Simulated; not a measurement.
**YB2, one cell by several methods**

```
Y B
1.0
     3.30420    0.03304    0.03304
    -1.62348    2.84500    0.01209
     0.03846    0.03846    3.84650
Y B
1 2
Direct
  0.00000 0.00000 0.00000
  0.33333 0.66667 0.50000
  0.66667 0.33333 0.50000
```

Atoms are numbered in the order listed.

The geometry is COD entry 1510853, unchecked; take it as a test cell. The listed cell was then made from it by scaling, straining or moving an atom.

Spin polarisation is left out, and whether a magnetic state lies lower isn't shown here.

Levels of theory: DFT, PBEsol, PAW with the program's default frozen-core files, scalar-relativistic; DFT, PBEsol, all-electron PAW with datasets made for the crystal, scalar-relativistic; DFT, PBEsol, all-electron LAPW, scalar-relativistic.

For PAW: a Γ-centred 11×11×9 k mesh, Fermi–Dirac smearing of 0.03 eV, cutoff 420 eV, no spin polarisation; the PAW files were made with PBE, and the program remakes their frozen cores for this functional. The crystal-made all-electron datasets (AE datasets) take a cutoff of 280 eV at this cell. LAPW targets a basis error of 1 meV/atom. The runs share mesh, smearing and spin set-up. Plane-wave (PAW) pressures include the program's estimate of the Pulay term.

Stress and pressure are positive in compression.

The change that made this cell: equal xy, yz and zx engineering shear strains of +2 %.

No spin–orbit coupling: at heavy atoms the gradients can be off by tens of per cent for that reason.

In a metal, gradients converge slowly with the k mesh: the values move by tens of per cent from one mesh to another, at times in sign, so only the comparison on one mesh counts.

```
                                              quantity    PAW  AE datasets   LAPW
                                        pressure (GPa)  -3.84        -3.85  -3.85
                                       stress xx (GPa)  -4.14        -4.16  -4.16
                                       stress yy (GPa)  -4.11        -4.13  -4.13
                                       stress zz (GPa)  -3.27        -3.27  -3.26
                                       stress yz (GPa)  -3.15        -3.16  -3.16
                                       stress xz (GPa)  -3.14        -3.15  -3.15
                                       stress xy (GPa)  -3.35        -3.35  -3.35
                                 force on B2, x (eV/Å)  0.099        0.100  0.100
largest principal field gradient Vzz at Y1 (10²¹ V/m²)   2.77         2.72      –
```

PAW's pressure differs from the LAPW value by about 0.01 GPa or less.

Cost: 3 timed runs behind this (inputs of 3 atoms) took 31 s to 3.1 min of wall time each, on one thread of Arm Neoverse N1. Launch command: `dft run input.yaml --threads 1 --pin off --max-ram 4096MiB --backend cpu --events-out ev --progress --plain --runs-dir out`. The hosts were shared with other jobs. The program was a development build.
